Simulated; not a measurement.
## LaAl2Zn2, space group I4/mmm: a conversion between chain and input file, step by step

Program: the DFT code, driven from Python.

The script reads `laal2zn2.extxyz`:
```text
5
Lattice="-2.146 2.146 5.5075 2.146 -2.146 5.5075 2.146 2.146 -5.5075" Properties=species:S:1:pos:R:3 pbc="T T T"
La    0.00000000    0.00000000    0.00000000
Al    0.00000000    2.14600000    2.75375000
Al    2.14600000    0.00000000    2.75375000
Zn    0.00000000    0.00000000    4.16367000
Zn    0.00000000    0.00000000    6.85133000
```

The cells in order, each with its output:

In [1]:
```python
from pathlib import Path

import dft as az
```

In [2]:
```python
xtal = az.Crystal.from_extxyz("laal2zn2.extxyz")
```

In [3]:
```python
model = (
    xtal.calculation()
    .functional("r2scan")
    .basis(450)
    .accuracy("medium")
    .kpoints(4)
    .occupations("Fermi-Dirac", width=0.02)
    .scf(algorithm="density_mixing")
    .phonons("dfpt", mesh=2)
)
Path("written.yaml").write_text(model.to_yaml())
back = az.Calculation.from_yaml("written.yaml")
print(back.to_python())
print("same input:", back.to_yaml() == model.to_yaml())
```
```text
(
    az.Lattice.of(((-2.146, 2.146, 5.5075), (2.146, -2.146, 5.5075), (2.146, 2.146, -5.5075)))
    .atom("La", (0.0, 0.0, 0.0))
    .atom("Al", (0.75, 0.25, 0.5))
    .atom("Al", (0.25, 0.75, 0.5))
    .atom("Zn", (0.37799999999999995, 0.37799999999999995, 0.0))
    .atom("Zn", (0.622, 0.622, 0.0))
    .calculation()
    .accuracy("medium")
    .basis(cutoff=450.0)
    .kpoints(4, 4, 4)
    .functional("r2scan")
    .scf(algorithm="density_mixing")
    .occupations(method="fermi_dirac", width=0.02)
    .phonons(method="dfpt", mesh=(2, 2, 2))
)

same input: True
```

`written.yaml`, as written:
```yaml
crystal:
  lattice:
    - [-2.146, 2.146, 5.5075]
    - [2.146, -2.146, 5.5075]
    - [2.146, 2.146, -5.5075]
  atoms:
    - { symbol: La, position: [0.0, 0.0, 0.0] }
    - { symbol: Al, position: [0.75, 0.25, 0.5] }
    - { symbol: Al, position: [0.25, 0.75, 0.5] }
    - { symbol: Zn, position: [0.37799999999999995, 0.37799999999999995, 0.0] }
    - { symbol: Zn, position: [0.622, 0.622, 0.0] }
accuracy: medium
basis:
  ecutwfc: 450.0
kpoints:
  mp_grid:
    grid: [4, 4, 4]
hamiltonian:
  xc: r2scan
scf:
  algorithm: density_mixing
  occupations:
    method: fermi_dirac
    width: 0.02
phonons:
  method: dfpt
  qmesh: [2, 2, 2]
```

The input is only written out: it wasn't run, and its settings aren't tested.

The run behind this (5 atoms in its input) needed 0.4 s of wall time on one thread of AMD EPYC 7B13 (Zen 3). The host was shared, so the time is rough. The program was a development build.
